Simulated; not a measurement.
Debugging a single point of YMg, space group P-3m1 (unnamed code through its Python package).

`ymg_scf.py`
```python
import dft as az
import matplotlib.pyplot as plt
import numpy as np

CUTOFF = 450
KMESH = (8, 8, 2)
OCCUPATIONS = "Fermi-Dirac"
SMEARING_WIDTH = 0.1
CHARGE = -1
MAX_ITERATIONS = 70


def main() -> None:
    lattice = az.Lattice.of(
        [3.41705, 0.0, 0.0],
        [-1.708525, 2.959252, 0.0],
        [0.0, 0.0, 11.241781],
    )
    sites = [
        ("Y", [2 / 3, 1 / 3, 0.870895]),
        ("Y", [1 / 3, 2 / 3, 0.129105]),
        ("Mg", [1 / 3, 2 / 3, 0.618021]),
        ("Mg", [2 / 3, 1 / 3, 0.381979]),
    ]
    cell = az.Crystal(lattice=lattice)
    for symbol, position in sites:
        cell = cell.atom(symbol, position)

    calculation = cell.calculation()
    calculation = calculation.functional(az.Functional.PBESOL)
    calculation = calculation.basis(CUTOFF)
    calculation = calculation.kpoints(*KMESH)
    calculation = calculation.occupations(OCCUPATIONS, width=SMEARING_WIDTH)
    calculation = calculation.charge(CHARGE)
    calculation = calculation.scf(max_iterations=MAX_ITERATIONS)
    calculation = calculation.compute(density_of_states={"energy_step": 0.1, "method": "smearing", "broadening_width": 0.2, "projected": True}, density=True)
    planned = calculation.session().plan(threads=1)
    facts = planned.describe()
    print("plan:", facts["n_bands"], "bands,", len(facts["kpoints_frac"]), "k-points, plane waves", facts["n_pw_range"], "grid", facts["fft_dense"])
    res = planned.execute()
    summary = res.report

    for key in ("converged", "n_iterations", "n_electrons", "n_kpoints", "n_pw", "n_symmetry_ops", "free_energy_ev", "fermi_energy_ev"):
        print(f"{key:18s} {summary[key]}")

    dos = res.density_of_states()
    energy = np.asarray(dos.energies_ev) - dos.fermi_ev
    projected = res.projected_density_of_states()
    step = energy[1] - energy[0]
    for index, site in enumerate(projected.sites):
        for shell in site.shells:
            curve = sum(np.sum(part.g_bin_mean_per_ev, axis=0) for part in shell.curves)
            print(f"site {index} {site.species:2s} {shell.label:3s} filled {curve[energy <= 0].sum() * step:7.3f}  at E_F {np.interp(0, energy, curve):7.3f} /eV")

    field = sum(channel.density_e_per_ang3 for channel in res.density().channels[:2])
    fig, ax = plt.subplots(figsize=(4, 3.4))
    shown = ax.imshow(np.log10(np.clip(field[:, :, 0].T, 1e-3, None)), origin="lower", extent=(0, 1, 0, 1))
    fig.colorbar(shown, label="log10 density (e/A^3)")
    ax.set(xlabel="fraction of grid vector 1", ylabel="fraction of grid vector 2")
    fig.savefig("density_plane.png", dpi=100)
    print(f"plane through the origin: {field[:, :, 0].min():.4f} to {field[:, :, 0].max():.4f} e/A^3")


if __name__ == "__main__":
    main()
```

```console
$ python ymg_scf.py
plan: 26 bands, 20 k-points, plane waves [2436, 2484] grid [24, 24, 80]
converged          True
n_iterations       8
n_electrons        43.0
n_kpoints          20
n_pw               2445
n_symmetry_ops     12
free_energy_ev     -11406.696744990862
fermi_energy_ev    7.556654729776072
site 0 Y  4S  filled   1.963  at E_F   0.003 /eV
site 0 Y  5S  filled   0.951  at E_F   0.064 /eV
site 0 Y  4P  filled   5.967  at E_F   0.022 /eV
site 0 Y  4D  filled   2.627  at E_F   1.297 /eV
site 1 Y  4S  filled   1.963  at E_F   0.003 /eV
site 1 Y  5S  filled   0.951  at E_F   0.064 /eV
site 1 Y  4P  filled   5.967  at E_F   0.022 /eV
site 1 Y  4D  filled   2.627  at E_F   1.297 /eV
site 2 Mg 2S  filled   1.998  at E_F   0.000 /eV
site 2 Mg 3S  filled   1.337  at E_F   0.089 /eV
site 2 Mg 2P  filled   6.000  at E_F   0.000 /eV
site 3 Mg 2S  filled   1.998  at E_F   0.000 /eV
site 3 Mg 3S  filled   1.337  at E_F   0.089 /eV
site 3 Mg 2P  filled   6.000  at E_F   0.000 /eV
plane through the origin: 0.1054 to 0.1444 e/A^3
```

The script ran to its end, but the result can't be trusted. Why?

The fault: the net charge is wrong for this system. The correction:

```diff
--- before
+++ after
@@ -8,3 +8,2 @@
 SMEARING_WIDTH = 0.1
-CHARGE = -1
 MAX_ITERATIONS = 70
@@ -33,3 +32,2 @@
     calculation = calculation.occupations(OCCUPATIONS, width=SMEARING_WIDTH)
-    calculation = calculation.charge(CHARGE)
     calculation = calculation.scf(max_iterations=MAX_ITERATIONS)
```

After the fix:

```console
$ python ymg_scf.py
plan: 26 bands, 20 k-points, plane waves [2436, 2484] grid [24, 24, 80]
converged          True
n_iterations       6
n_electrons        42.0
n_kpoints          20
n_pw               2445
n_symmetry_ops     12
free_energy_ev     -11414.174070951212
fermi_energy_ev    7.413243142672923
site 0 Y  4S  filled   1.962  at E_F   0.005 /eV
site 0 Y  5S  filled   0.930  at E_F   0.091 /eV
site 0 Y  4P  filled   5.964  at E_F   0.026 /eV
site 0 Y  4D  filled   2.413  at E_F   1.774 /eV
site 1 Y  4S  filled   1.962  at E_F   0.005 /eV
site 1 Y  5S  filled   0.930  at E_F   0.091 /eV
site 1 Y  4P  filled   5.964  at E_F   0.026 /eV
site 1 Y  4D  filled   2.413  at E_F   1.774 /eV
site 2 Mg 2S  filled   1.998  at E_F   0.000 /eV
site 2 Mg 3S  filled   1.291  at E_F   0.116 /eV
site 2 Mg 2P  filled   6.000  at E_F   0.000 /eV
site 3 Mg 2S  filled   1.998  at E_F   0.000 /eV
site 3 Mg 3S  filled   1.291  at E_F   0.116 /eV
site 3 Mg 2P  filled   6.000  at E_F   0.000 /eV
plane through the origin: 0.0996 to 0.1321 e/A^3
```

Reading the output:
- Total energies depend on the potentials; only differences at equal settings carry meaning. A total without «per atom» is that of the cell as typed.
- No spin polarisation was allowed.
- The mesh is modest for a metal, so energies can be off by several to tens of meV an atom and pressures by half a GPa or more; differences at equal mesh fare better.
- Only differences from the Fermi energy are physical; the zero of the scale is a convention.
- Projections exist only for the shells that the potentials hold, some of them semicore, and samples at single energies can miss narrow peaks.
- Densities and potentials on the grid are those of the valence electrons, and inside the cores they hang on the potentials used.
- This cell is a computed structure, which may not be the phase found in nature.
- The computed bands are complete only to about 1.6 eV above the Fermi level; beyond that the density of states is undercounted.
- It ran for 4.3 s on 1 thread of Arm Neoverse V1 (shared host), peak memory 0.46 GiB.

(Lines on the test bed's own set-up are left out of the output.)
